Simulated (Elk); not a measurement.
Band structure of SnSe2

```
Sn Se
1.0
     3.84190    0.00000    0.00000
    -1.92095    3.32718    0.00000
     0.00000    0.00000    6.48588
Sn Se
1 2
Direct
  0.00000 0.00000 0.00000
  0.66667 0.33333 0.75710
  0.33333 0.66667 0.24290
```

Atom numbers follow the list: Sn1, Se2, Se3.

Structure from Materials Project entry mp-665 (possibly hypothetical), not relaxed further.

No spin–orbit coupling, which matters for the heavy atoms here.

All numbers below come from DFT, PBE, all-electron APW+lo, Dirac cores, scalar-relativistic bands in Elk 11.2.3 with local patches.

Settings: a Γ-centred 7×7×4 k mesh, Fermi–Dirac smearing of 0.0272 eV, R·Kmax = 8 on the mean sphere radius, lmax = 10, no spin polarisation; no run of a second program bears this one out, and levels, gaps and moments can depend on Elk's basis and start.

Points in fractions of the reciprocal vectors of this cell: Γ (0, 0, 0), M (0.5, 0, 0), K (0.333, 0.333, 0), A (0, 0, 0.5), L (0.5, 0, 0.5), H (0.333, 0.333, 0.5). The path joins them by straight lines in the order Γ–M–K–Γ–A–L–H–A–L; legs that retrace an earlier one aren't tabulated. Energies are in eV from the top of the valence band.

Question: List the levels at Γ between -14 and 8 eV.

Answer: -13.59, -12.08, -5.88, -0.51 (×2), -0.24, -0.19 (×2), 1.07, 3.10, 4.65 (×2), 7.80.

Question: List the levels at K between -14 and 8 eV.

Answer: -11.67 (×2), -7.16, -3.50 (×2), -3.16, -1.26 (×2), 1.47, 6.20 (×2), 6.99, 7.62.

Question: List the levels at M between -14 and 8 eV.

Answer: -12.06, -11.61, -6.98, -4.26, -2.63, -2.34, -0.99, -0.25, 1.08, 3.85, 5.50, 5.57, 6.70.

Question: What is the band gap?

Answer: 0.75 eV, indirect from the line Γ–M (0.5, 0, 0) to L (0.5, 0, 0.5).

Question: What is the character of the state at the top of the valence band on the path?

Answer: Se p 64 %, Sn d 2 % inside the spheres, with 32 % between them (or in higher l).

Question: What is the character of the state at the bottom of the conduction band on the path?

Answer: Se p 31 %, Sn s 22 % inside the spheres, with 41 % between them (or in higher l).

Timing: the Elk run behind this (3 atoms in its input) needed 3.8 min of wall time on one thread of Arm Neoverse N1. Command: `OMP_NUM_THREADS=1 elk`. The host was shared, so the time is rough.
